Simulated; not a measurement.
# Bi$_{2}$Pd under pressure

Method: DFT PBEsol, scalar-relativistic, plane waves, PAW. Settings: 420 eV cutoff, 18×18×18 k-mesh, Gaussian smearing of 0.10 eV, no spin polarisation.

Reference structure (relaxed):

```
Bi Pd
1.0
    -1.67995    1.67995    6.39993
     1.67995   -1.67995    6.39993
     1.67995    1.67995   -6.39993
Bi Pd
2 1
Direct
  0.36303 0.36303 0.00000
  0.63697 0.63697 0.00000
  0.00000 0.00000 0.00000
```

Cell and atoms are relaxed at each pressure within the symmetry of the start, at zero temperature, so transitions that lower the symmetry aren't seen. The k-mesh given is that at zero pressure and may differ at others. a, b and c are the lengths of the cell vectors above.

Spin–orbit coupling is left out, which can shift energies with elements as heavy as these.

| P (GPa) | V (Å³/atom) | V/V0 | a (Å) | b (Å) | c (Å) |
| --- | --- | --- | --- | --- | --- |
| -3 | 25.69 | 1.067 | 7.093 | 7.093 | 7.093 |
| 0 | 24.08 | 1.000 | 6.827 | 6.827 | 6.827 |
| 3 | 23.14 | 0.961 | 6.699 | 6.699 | 6.699 |
| 8 | 22.01 | 0.914 | 6.552 | 6.552 | 6.552 |
| 15 | 20.85 | 0.866 | 6.414 | 6.414 | 6.414 |

Problem. What bulk modulus and pressure derivative fit these points?

Solution. A third-order Birch–Murnaghan fit gives B0 = 62 GPa and B0' = 7.7.

Time and hardware: 5 of the runs behind this (inputs of 3 atoms) took 3.6 to 7 min of wall time each (median 4.2 min), on one thread of Arm Neoverse V2 or Intel Xeon Platinum 8488C (Sapphire Rapids). Of these: PBEsol cell relaxation, 4 min. The hosts were shared, and the program was a development build.
